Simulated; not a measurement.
**SiRu: the effect of functional**

The system is SiRu.

```
Ru Si
1.0
     4.70860    0.00000    0.00000
     0.00000    4.70860    0.00000
     0.00000    0.00000    4.70860
Ru Si
4 4
Direct
  0.12941 0.12941 0.12941
  0.37059 0.87059 0.62941
  0.62941 0.37059 0.87059
  0.87059 0.62941 0.37059
  0.83758 0.83758 0.83758
  0.66242 0.16242 0.33758
  0.33758 0.66242 0.16242
  0.16242 0.33758 0.66242
```

The cell comes from a database or a generator and needn't be the stable form of this composition.

Alike in all runs:

| Quantity | Value |
| --- | --- |
| Program | unnamed code |
| Task | band structure |
| Potentials or basis | all-electron LAPW, scalar-relativistic |
| Cutoff | 266 eV (chosen from the basis error) |
| Basis error allowed | 0.002 eV/atom |
| k mesh | 6 × 6 × 6 |
| Occupations | fermi-dirac, width 0.05 eV |
| Spin | no spin polarisation |

```csv
functional,gap on the mesh (eV),pressure (GPa),largest force (eV/Å)
PBEsol,0.27,-2.4,0.04
LDA,0.26,-6.8,0.09
PBE,?,?,?
```

Problem. What does the run with functional PBE give?

Solution. gap on the mesh 0.27 eV; pressure 4.3 GPa; largest force 0.10 eV/Å.

A k mesh can miss the band edges.

Wall time of the runs with 8 atoms in the input: PBEsol band structure, 73 s; PBE band structure, 77 s; LDA band structure, 79 s. They ran on 4 threads of Intel Xeon at 2.5 GHz (Skylake/Cascade Lake). The times give a sense of scale, and aren't a controlled comparison. The hosts were shared with other jobs. The program was a development build.
